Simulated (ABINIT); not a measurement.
# SnS (Fm-3m) in ABINIT: notebook, part 2 of 2

ABINIT 10.8.3 (patched build). Earlier steps stand in the parts before.

## 4. Band structure, r2SCAN

run.abi reads:

```
# Datasets: ground state, then fixed potential
ndtset 2

# Pseudopotentials
pp_dirpath "./"
pseudos "Sn.GGA_PBE-JTH.xml, S.GGA_PBE-JTH.xml"

# Structure
acell 7.7501813124 7.7501813124 7.7501813124
rprim
     0.0000000000     0.7071067812     0.7071067812
     0.7071067812     0.0000000000     0.7071067812
     0.7071067812     0.7071067812     0.0000000000
ntypat 2
znucl 50 16
natom 2
typat 1 2
xred
     0.5000000000     0.5000000000     0.5000000000
     0.0000000000     0.0000000000     0.0000000000

# Plane-wave basis
ecut 26.0
pawecutdg 48.0

# Exchange and correlation
ixc -497498
usekden 1
pawxcdev 0

# Bands and occupations
occopt 3
tsmear 0.05 eV

# SCF cycle
nstep 100

# Output
iomode 3
prtwf 0
prteig 0
prtebands 0
prtden1 1
prtkden1 1

# Dataset 1
kptopt1 1
ngkpt1 8 8 8
nshiftk1 1
shiftk1 0.0 0.0 0.0
nband1 14
tolvrs1 1.0e-7

# Dataset 2: bands along G-X-W-K-G-L-U-W-L-K
iscf2 -2
getden2 1
getkden2 1
nband2 20
nbdbuf2 4
tolwfr2 1.0e-11
kptopt2 -9
ndivsm2 6
prteig2 1
kptbounds2
     0.0000000000     0.0000000000     0.0000000000
     0.5000000000     0.0000000000     0.5000000000
     0.5000000000     0.2500000000     0.7500000000
     0.3750000000     0.3750000000     0.7500000000
     0.0000000000     0.0000000000     0.0000000000
     0.5000000000     0.5000000000     0.5000000000
     0.6250000000     0.2500000000     0.6250000000
     0.5000000000     0.2500000000     0.7500000000
     0.5000000000     0.5000000000     0.5000000000
     0.3750000000     0.3750000000     0.7500000000
```

Potentials or basis: JTH PAW PBE v2.0.

Launch:

```bash
$ abinit run.abi > log 2>&1
```

run.abo:

```text
.Version 10.8.3 of ABINIT
 DATASET    1 : space group Fm -3 m (#225); Bravais cF (face-center cubic)
================================================================================
 Values of the parameters that define the memory need for DATASET  1.
     intxc =       0    ionmov =       0      iscf =      17    lmnmax =      18
     lnmax =       6     mgfft =      36  mpssoang =       3    mqgrid =    3001
     natom =       2  nloc_mem =       2    nspden =       1   nspinor =       1
    nsppol =       1      nsym =      48    n1xccc =       1    ntypat =       2
    occopt =       3   xclevel =       2
       mpw =        2120          nfft =       46656          nkpt =          29
 PAW method is used; the additional fine FFT grid is defined by:
   mgfftf=        50    nfftf =    125000
================================================================================
================================================================================

 DATASET    2 : space group Fm -3 m (#225); Bravais cF (face-center cubic)
================================================================================
 Values of the parameters that define the memory need for DATASET  2.
     intxc =       0    ionmov =       0      iscf =      -2    lmnmax =      18
     lnmax =       6     mgfft =      36  mpssoang =       3    mqgrid =    3001
     natom =       2  nloc_mem =       2    nspden =       1   nspinor =       1
    nsppol =       1      nsym =      48    n1xccc =       1    ntypat =       2
    occopt =       3   xclevel =       2
       mpw =        2120          nfft =       46656          nkpt =         103
 PAW method is used; the additional fine FFT grid is defined by:
   mgfftf=        50    nfftf =    125000
================================================================================
================================================================================

--------------------------------------------------------------------------------
------------- Echo of variables that govern the present computation ------------
--------------------------------------------------------------------------------
 -outvars: echo values of preprocessed input variables --------
[... 1182 lines left out ...]
 length scales=  7.750181312400  7.750181312400  7.750181312400 bohr
              =  4.101219328106  4.101219328106  4.101219328106 angstroms
 Eigenvalues (hartree) for nkpt= 103  k points:
 kpt#   1, nband= 20, wtk=  1.00000, kpt=  0.0000  0.0000  0.0000 (reduced coord)
  -0.60287   -0.60287   -0.60287   -0.60246   -0.60246   -0.32175    0.04326    0.11512
   0.11512    0.11512    0.40728    0.40728    0.40728    0.45162    0.45162    0.45162
   0.53254    0.53254    0.55704    0.62640
 kpt#   2, nband= 20, wtk=  1.00000, kpt=  0.0294  0.0000  0.0294 (reduced coord)
  -0.60287   -0.60286   -0.60286   -0.60247   -0.60245   -0.32139    0.04011    0.11461
   0.11461    0.11911    0.39907    0.40565    0.40565    0.44898    0.45522    0.45522
   0.53296    0.53964    0.56079    0.62924
 kpt#   3, nband= 20, wtk=  1.00000, kpt=  0.0588  0.0000  0.0588 (reduced coord)
  -0.60288   -0.60283   -0.60283   -0.60249   -0.60244   -0.32032    0.03231    0.11310
   0.11310    0.12932    0.37918    0.40205    0.40205    0.44199    0.46467    0.46467
   0.53421    0.55546    0.57111    0.63855
 kpt#   4, nband= 20, wtk=  1.00000, kpt=  0.0882  0.0000  0.0882 (reduced coord)
  -0.60289   -0.60279   -0.60279   -0.60254   -0.60242   -0.31855    0.02248    0.11066
   0.11066    0.14278    0.35459    0.39840    0.39840    0.43247    0.47796    0.47796
   0.53630    0.57171    0.58617    0.65594
 kpt#   5, nband= 20, wtk=  1.00000, kpt=  0.1176  0.0000  0.1176 (reduced coord)
[... 381 lines left out ...]
   0.09478    0.14917    0.31449    0.33209    0.39210    0.47608    0.58726    0.58919
   0.69390    0.72593    0.73904    0.80872
 kpt# 101, nband= 20, wtk=  1.00000, kpt=  0.4000  0.4000  0.7000 (reduced coord)
  -0.60355   -0.60272   -0.60245   -0.60224   -0.60204   -0.26910   -0.06301    0.02481
   0.08976    0.13884    0.32692    0.34336    0.40148    0.46282    0.59231    0.60016
   0.69951    0.72183    0.74255    0.80250
 kpt# 102, nband= 20, wtk=  1.00000, kpt=  0.3875  0.3875  0.7250 (reduced coord)
  -0.60364   -0.60279   -0.60237   -0.60219   -0.60203   -0.26775   -0.05611    0.01533
   0.08530    0.12968    0.33665    0.35404    0.40904    0.45065    0.59801    0.61377
   0.70061    0.71312    0.75465    0.78867
 kpt# 103, nband= 20, wtk=  1.00000, kpt=  0.3750  0.3750  0.7500 (reduced coord)
  -0.60372   -0.60286   -0.60232   -0.60214   -0.60201   -0.26699   -0.05019    0.00981
   0.08152    0.12163    0.34334    0.36386    0.41459    0.44035    0.60633    0.62467
   0.70099    0.70500    0.76908    0.77147

== END DATASET(S) ==============================================================
================================================================================

 -outvars: echo values of variables after computation  --------
            acell      7.7501813124E+00  7.7501813124E+00  7.7501813124E+00 Bohr
           etotal1    -5.8168230221E+01
            fcart1    -0.0000000000E+00 -0.0000000000E+00 -0.0000000000E+00
                      -0.0000000000E+00 -0.0000000000E+00 -0.0000000000E+00
            rprim      0.0000000000E+00  7.0710678120E-01  7.0710678120E-01
                       7.0710678120E-01  0.0000000000E+00  7.0710678120E-01
                       7.0710678120E-01  7.0710678120E-01  0.0000000000E+00
           strten1    -1.0959857685E-06 -1.0959857685E-06 -1.0959857685E-06
                       0.0000000000E+00  0.0000000000E+00  0.0000000000E+00
           xangst      2.8999999981E+00  2.8999999981E+00  2.8999999981E+00
                       0.0000000000E+00  0.0000000000E+00  0.0000000000E+00
             xred      5.0000000000E-01  5.0000000000E-01  5.0000000000E-01
                       0.0000000000E+00  0.0000000000E+00  0.0000000000E+00
 Calculation completed.
```

What came out:

* Free energy: -1582.8382 eV
* Pressure: 0.0 GPa
* Band gap along the path: 0.18 eV, direct
* Valence electrons inside the program's atomic spheres: Sn 11.75; S 3.50

Levels at the corners of the path, in eV from the valence-band top:
```tsv
point	band 8	band 9	band 10	band 11	band 12	band 13
Γ	-3.15	-3.15	-3.15	4.80	4.80	4.80
X	-6.28	-4.56	-4.56	3.00	5.52	5.52
W	-5.64	-5.64	-1.45	1.62	4.45	4.45
K	-6.01	-4.06	-2.97	3.06	3.62	5.00
Γ	-3.15	-3.15	-3.15	4.80	4.80	4.80
L	-2.90	-2.90	-0.09	0.45	1.25	1.25
U	-6.01	-4.06	-2.97	3.06	3.62	5.00
W	-5.64	-5.64	-1.45	1.62	4.45	4.45
L	-2.90	-2.90	-0.09	0.45	1.25	1.25
K	-6.01	-4.06	-2.97	3.06	3.62	5.00
```

Caveat: totals of a meta-GGA on PAW files have another zero than those of a GGA; the PAW data sets were made with another functional, which shifts forces and pressure a little; spin-orbit coupling is left out, which moves the levels of the heavy elements.

## 5. Band structure, TB-mBJ

Changes to run.abi since step 4:

```diff
@@ -5,3 +5,3 @@
 pp_dirpath "./"
-pseudos "Sn.GGA_PBE-JTH.xml, S.GGA_PBE-JTH.xml"
+pseudos "Sn.LDA_PW-JTH.xml, S.LDA_PW-JTH.xml"
 
@@ -26,3 +26,3 @@
 # Exchange and correlation
-ixc -497498
+ixc -208012
 usekden 1
@@ -36,2 +36,5 @@
 nstep 100
+diemix 0.3
+optforces 0
+optstress 0
```

Potentials or basis: JTH PAW LDA v2.0.

Launch:

```bash
$ abinit run.abi > log 2>&1
```

The run converged. Its results:

```
Band gap on the k mesh                                : 0.13 eV, direct
Band gap along the path                               : 0.07 eV, indirect (least direct gap 0.13 eV)
Valence electrons inside the program's atomic spheres : Sn 11.72; S 3.53
```

Levels at the corners of the path, in eV from the valence-band top:
```csv
point,band 6,band 7,band 8,band 9,band 10,band 11,band 12,band 13,band 14,band 15
Γ,-14.73,-5.04,-3.38,-3.38,-3.38,4.72,4.72,4.72,5.52,5.52
X,-13.37,-6.37,-6.16,-4.65,-4.65,2.89,5.33,5.33,5.44,9.27
W,-13.35,-7.35,-5.63,-5.63,-1.75,1.57,4.24,4.24,7.47,7.47
K,-13.38,-7.50,-5.97,-4.20,-3.07,2.89,3.39,4.78,5.48,9.46
Γ,-14.73,-5.04,-3.38,-3.38,-3.38,4.72,4.72,4.72,5.52,5.52
L,-13.70,-8.69,-3.18,-3.18,0.00,0.13,1.16,1.16,8.53,9.34
U,-13.38,-7.50,-5.97,-4.20,-3.07,2.89,3.39,4.78,5.48,9.46
W,-13.35,-7.35,-5.63,-5.63,-1.75,1.57,4.24,4.24,7.47,7.47
L,-13.70,-8.69,-3.18,-3.18,0.00,0.13,1.16,1.16,8.53,9.34
K,-13.38,-7.50,-5.97,-4.20,-3.07,2.89,3.39,4.78,5.48,9.46
```

Caveat: the constant c of TB-mBJ comes from the pseudo density here, which moves gaps by up to 0.3 eV between sets of potentials; the PAW data sets were made with another functional, which shifts forces and pressure a little; spin-orbit coupling is left out, which moves the levels of the heavy elements.

## 6. Equation of state, LDA

run.abi reads:

```
# Datasets: one volume each
ndtset 7
getwfk -1
scalecart1 3*0.9795861087
scalecart2 3*0.9864848297
scalecart3 3*0.9932883884
scalecart4 3*1.0000000000
scalecart5 3*1.0066227096
scalecart6 3*1.0131594038
scalecart7 3*1.0196128224

# Pseudopotentials
pp_dirpath "./"
pseudos "Sn.LDA_PW-JTH.xml, S.LDA_PW-JTH.xml"

# Structure
acell 7.7501813124 7.7501813124 7.7501813124
rprim
     0.0000000000     0.7071067812     0.7071067812
     0.7071067812     0.0000000000     0.7071067812
     0.7071067812     0.7071067812     0.0000000000
ntypat 2
znucl 50 16
natom 2
typat 1 2
xred
     0.5000000000     0.5000000000     0.5000000000
     0.0000000000     0.0000000000     0.0000000000

# Plane-wave basis
ecut 22.0
pawecutdg 44.0

# k points
kptopt 1
ngkpt 8 8 8
nshiftk 1
shiftk 0.0 0.0 0.0

# Exchange and correlation
ixc 7

# Bands and occupations
nband 14
occopt 3
tsmear 0.05 eV

# SCF cycle
nstep 100
tolvrs 1.0e-9

# Output
iomode 3
prtwf 1
prtden 0
prteig 0
prtebands 0
```

Potentials or basis: JTH PAW LDA v2.0.

Launch:

```bash
$ abinit run.abi > log 2>&1
```

run.abo:

```text
.Version 10.8.3 of ABINIT
 DATASET    1 : space group Fm -3 m (#225); Bravais cF (face-center cubic)
================================================================================
 Values of the parameters that define the memory need for DATASET  1.
     intxc =       0    ionmov =       0      iscf =      17    lmnmax =      18
     lnmax =       6     mgfft =      36  mpssoang =       3    mqgrid =    3001
     natom =       2  nloc_mem =       2    nspden =       1   nspinor =       1
    nsppol =       1      nsym =      48    n1xccc =       1    ntypat =       2
    occopt =       3   xclevel =       1
       mpw =        1540          nfft =       46656          nkpt =          29
 PAW method is used; the additional fine FFT grid is defined by:
   mgfftf=        48    nfftf =    110592
================================================================================
================================================================================
[... 71 lines left out ...]
 DATASET    7 : space group Fm -3 m (#225); Bravais cF (face-center cubic)
[... 1457 lines left out ...]
                      -0.0000000000E+00 -0.0000000000E+00 -0.0000000000E+00
            fcart5    -0.0000000000E+00 -0.0000000000E+00 -0.0000000000E+00
                      -0.0000000000E+00 -0.0000000000E+00 -0.0000000000E+00
[... 38 lines left out ...]
                       0.0000000000E+00  0.0000000000E+00  0.0000000000E+00
           xangst1     2.8407997134E+00  2.8407997134E+00  2.8407997134E+00
                       0.0000000000E+00  0.0000000000E+00  0.0000000000E+00
           xangst2     2.8608060042E+00  2.8608060042E+00  2.8608060042E+00
                       0.0000000000E+00  0.0000000000E+00  0.0000000000E+00
           xangst3     2.8805363245E+00  2.8805363245E+00  2.8805363245E+00
                       0.0000000000E+00  0.0000000000E+00  0.0000000000E+00
           xangst4     2.8999999981E+00  2.8999999981E+00  2.8999999981E+00
                       0.0000000000E+00  0.0000000000E+00  0.0000000000E+00
           xangst5     2.9192058559E+00  2.9192058559E+00  2.9192058559E+00
                       0.0000000000E+00  0.0000000000E+00  0.0000000000E+00
           xangst6     2.9381622691E+00  2.9381622691E+00  2.9381622691E+00
                       0.0000000000E+00  0.0000000000E+00  0.0000000000E+00
           xangst7     2.9568771830E+00  2.9568771830E+00  2.9568771830E+00
                       0.0000000000E+00  0.0000000000E+00  0.0000000000E+00
             xred      5.0000000000E-01  5.0000000000E-01  5.0000000000E-01
                       0.0000000000E+00  0.0000000000E+00  0.0000000000E+00
 Calculation completed.
```

Results:

```yaml
Equilibrium_volume: 23.03 Å³/atom
Bulk_modulus: 65 GPa
Pressure_derivative_of_the_bulk_modulus: 3.8
```

Energy against volume, from the lowest point:
| volume (Å³/atom) | energy (meV/atom) |
| --- | --- |
| 22.926 | 0.00 |
| 23.413 | 1.14 |
| 23.901 | 6.13 |
| 24.389 | 14.59 |
| 24.877 | 26.21 |
| 25.365 | 40.66 |
| 25.852 | 57.70 |

Caveat: pressures at fixed basis lie under the slope of the energies.

## 7. Equation of state, PBEsol

Changes to run.abi since step 6:

```diff
@@ -13,3 +13,3 @@
 pp_dirpath "./"
-pseudos "Sn.LDA_PW-JTH.xml, S.LDA_PW-JTH.xml"
+pseudos "Sn.GGA_PBE-JTH.xml, S.GGA_PBE-JTH.xml"
 
@@ -32,2 +32,3 @@
 pawecutdg 44.0
+pawxcdev 0
 
@@ -40,3 +41,3 @@
 # Exchange and correlation
-ixc 7
+ixc -116133
```

Potentials or basis: JTH PAW PBE v2.0.

Launch:

```bash
$ abinit run.abi > log 2>&1
```

Results (log left out):

```
Equilibrium volume                      : 23.66 Å³/atom
Bulk modulus                            : 61 GPa
Pressure derivative of the bulk modulus : 3.8
```

Energy against volume, from the lowest point:
```csv
volume (Å³/atom),energy (meV/atom)
22.926,4.01
23.413,0.00
23.901,0.00
24.389,3.63
24.877,10.55
25.365,20.45
25.852,33.07
```

Caveat: pressures at fixed basis lie under the slope of the energies; the PAW data sets were made with another functional, which shifts forces and pressure a little.

## 8. Overview

```tsv
task	level	potentials or basis	cutoff (eV)	fine-grid cutoff	pressure (GPa)	V0 of scaled cells (Å³/atom)	B0 (GPa)
band structure	LDA	JTH PAW LDA v2.0	599	1197.3 eV	-3.3	-	-
band structure	PBEsol	JTH PAW PBE v2.0	599	1197.3 eV	-1.8	-	-
band structure	r2SCAN	JTH PAW PBE v2.0	707	1306.15 eV	0.0	-	-
band structure	TB-mBJ	JTH PAW LDA v2.0	707	1306.15 eV	-	-	-
equation of state	LDA	JTH PAW LDA v2.0	599	1197.3 eV	-	23.03	65
equation of state	PBEsol	JTH PAW PBE v2.0	599	1197.3 eV	-	23.66	61
```

Alike in all rows: no spin polarisation; cell as given; k mesh 8 × 8 × 8; smearing fermi-dirac 0.05 eV.

Caveats: spin-orbit coupling is left out, which moves the levels of the heavy elements (some runs); the PAW data sets were made with another functional, which shifts forces and pressure a little (some runs); pressures at fixed basis lie under the slope of the energies (some runs); totals of a meta-GGA on PAW files have another zero than those of a GGA (some runs); the constant c of TB-mBJ comes from the pseudo density here, which moves gaps by up to 0.3 eV between sets of potentials (some runs).

Total energies depend on the potentials used, so only differences within one code and one set of settings carry meaning.
